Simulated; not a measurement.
The system is SbAs.

```
Sb As
1.0
     2.01275    1.16206    3.61233
    -2.01275    1.16206    3.61233
     0.00000   -2.32412    3.61233
Sb As
1 1
Direct
  0.50000 0.50000 0.50000
  0.00000 0.00000 0.00000
```

Measurements of this composition are mostly on another form, of space group No. 160.

```yaml
Program: an electronic-structure code
Task: single point
Functional: PBE
Potentials_or_basis: all-electron LAPW, scalar-relativistic
Cutoff: 205 eV (chosen from the basis error)
Basis_error_allowed: 0.001 eV/atom
k_mesh: 8 × 8 × 8
Occupations: fermi-dirac, width 0.05 eV
Spin: no spin polarisation
```

On this cell: pressure -1.2 GPa; largest force under 0.003 eV/Å; band gap on the k mesh none (metal or under the smearing width).

The same run follows on a disturbed copy (atoms moved at random, drawn with an rms of 0.05 Å):

```
Sb As
1.0
     2.01275    1.16206    3.61233
    -2.01275    1.16206    3.61233
     0.00000   -2.32412    3.61233
Sb As
1 1
Direct
  0.48957 0.49832 0.50457
  0.99150 0.00941 0.00433
```

Question: What changes?

Answer: The energy (extrapolated to zero smearing) moves by -3.6 meV/atom; pressure -1.1 GPa; largest force 0.273 eV/Å; band gap on the k mesh none (metal or under the smearing width).

Forces on the atoms (eV/Å):
```
Sb   0.045 -0.038 -0.266
As  -0.045  0.038  0.266
```

Stress tensor (GPa, compression positive):
```
 0.13 -0.03 -0.06
-0.03  0.11  0.05
-0.06  0.05 -3.59
```

The energy falls, though the first cell shows no forces: that form is unstable against this distortion, unless noise or another electronic state is at work.

Run times: of two timed runs behind this (PBE single point; inputs of 2 atoms), the shorter took 6.2 s of wall time and the longer 35 s, on one thread of AMD EPYC 9R45 (Zen 5). Launch command: `dft run input.yaml --threads 1 --pin off --max-ram 2560MiB --backend cpu --events-out ev --progress --plain --runs-dir out`. The hosts were shared, so the times are rough. The program was a development build.
